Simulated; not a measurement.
## VH$_{2}$ (Fm-3m) under several functionals

Plane-wave DFT with scalar-relativistic PAW potentials. The same structure was relaxed (cell and atoms, symmetry kept) in separate runs at each level. No run with spin ends with moments.

| level | cutoff (eV) | k mesh | V (Å³/atom) | a (Å) | B0 (GPa) |
| --- | --- | --- | --- | --- | --- |
| LDA | 420 | 18×18×18 | 5.884 | 4.133 | – |
| PBEsol | 420 | 18×18×18 | 6.017 | 4.164 | 190 |
| r2SCAN | 500 | 16×16×16 | 6.119 | 4.188 | 185 |

Problem. Where does PBE (420 eV, k mesh 16×16×16) fall?

Solution. V (Å³/atom) 6.219, a (Å) 4.210, B0 (GPa) 175. Its volume is the largest of the set. The usual order of volumes, LDA < PBEsol < PBE, holds here (5.884, 6.017, 6.219 Å³/atom). As a rule LDA overbinds; PBEsol, built on the gradient expansion of slowly varying densities, lies between LDA and PBE; PBE's stronger gradient term for exchange weakens bonds. r2SCAN lies 1.6 % under PBE in volume. B0 goes from 189.9 to 174.9 GPa as the volume grows by 3.3 %; on one curve with B' = 4.0 the volume alone, B ∝ V^(−B'), would give 166.5 GPa, and the rest of the difference is the functional's own stiffness.

Time and hardware: 25 of the runs behind this (inputs of 3 atoms) took 1.2 s to 2 min of wall time each (median 2.8 s), on 1 to 4 threads of various AMD EPYC, Arm Neoverse and Intel Xeon processors (where recorded). Some hosts were shared, and the program was a development build.
